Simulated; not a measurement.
Structure: CaOHCl (P6_3mc) from a database of computed structures, at its r2SCAN minimum. The symmetry is P6_3mc (No. 186, hexagonal); conventional cell a = 3.864 Å, c = 9.818 Å, 15.87 Å³ an atom. Ca has 3 O at 2.33 Å and 4 Cl at 2.87–3.11 Å; H has 1 O at 0.97 Å and 3 Cl at 2.68 Å; Cl has 3 H at 2.68 Å and 4 Ca at 2.87–3.11 Å; O has 1 H at 0.97 Å and 3 Ca at 2.33 Å.

```
Ca H Cl O
1.0
     3.86415    0.00000    0.00000
    -1.93207    3.34645    0.00000
     0.00000    0.00000    9.81786
Ca H Cl O
2 2 2 2
Direct
  0.33333 0.66667 0.00076
  0.66667 0.33333 0.50076
  0.00000 0.00000 0.16605
  0.00000 0.00000 0.66605
  0.33333 0.66667 0.31736
  0.66667 0.33333 0.81736
  0.00000 0.00000 0.06763
  0.00000 0.00000 0.56763
```

4 runs of a PAW code on this cell differ in the functional (and in the settings that go with it). Levels are in eV from each run's valence top; v1 is the last filled band, c1 the first empty one.

Run A, mean stress +0.5 GPa (compression positive):

| point | v4 | v3 | v2 | v1 | c1 | c2 |
| --- | --- | --- | --- | --- | --- | --- |
| Γ | -0.22 | -0.22 | 0.00 | 0.00 | 6.89 | 7.88 |
| M | -0.93 | -0.50 | -0.38 | -0.26 | 7.75 | 8.78 |
| K | -0.65 | -0.65 | -0.58 | -0.58 | 8.30 | 8.30 |

Run B, mean stress +1.7 GPa (compression positive):

| point | v4 | v3 | v2 | v1 | c1 | c2 |
| --- | --- | --- | --- | --- | --- | --- |
| Γ | -0.24 | -0.24 | 0.00 | 0.00 | 5.45 | 6.28 |
| M | -0.76 | -0.39 | -0.32 | -0.20 | 6.13 | 6.98 |
| K | -0.51 | -0.51 | -0.44 | -0.44 | 6.59 | 6.59 |

Run C, mean stress 0.0 GPa (compression positive):

| point | v4 | v3 | v2 | v1 | c1 | c2 |
| --- | --- | --- | --- | --- | --- | --- |
| Γ | -0.24 | -0.24 | 0.00 | 0.00 | 6.12 | 6.90 |
| M | -0.77 | -0.40 | -0.31 | -0.19 | 6.70 | 7.60 |
| K | -0.51 | -0.51 | -0.44 | -0.44 | 7.18 | 7.18 |

Run D, mean stress +0.4 GPa (compression positive):

| point | v4 | v3 | v2 | v1 | c1 | c2 |
| --- | --- | --- | --- | --- | --- | --- |
| Γ | -0.22 | -0.22 | 0.00 | 0.00 | 7.62 | 8.63 |
| M | -0.94 | -0.51 | -0.39 | -0.27 | 8.51 | 9.55 |
| K | -0.67 | -0.67 | -0.59 | -0.59 | 9.07 | 9.07 |

Task: Match the runs to PBE, r2SCAN, HSE06, PBE0.

Result: A is HSE06, B is PBE, C is r2SCAN, D is PBE0. In order of the gap: PBE 5.45, r2SCAN 6.12, HSE06 6.89, PBE0 7.62 eV. The stress vanishes for r2SCAN, which relaxed the cell.

No spin polarisation and no zero-point or thermal motion.

The stress of a hybrid is loosely converged in these runs.

The meshes of the hybrids are coarse, so their gaps aren't converged to the digits shown.

Wall-clock times with 8 atoms in the input: PBE band structure, 11 s; r2SCAN single point, 14 s; PBE relaxation, 35 s; r2SCAN relaxation, 56 s; HSE06 single point, 87 s; PBE0 single point, 90 s. They ran on 4 threads of Intel Xeon Platinum 8375C (Ice Lake). Launch command: `dft run input.yaml --threads 4 --pin off --max-ram 5529MiB --backend cpu --events-out ev --progress --plain --runs-dir out`. This isn't a like-for-like benchmark. The hosts were shared with other jobs. The program was a development build.
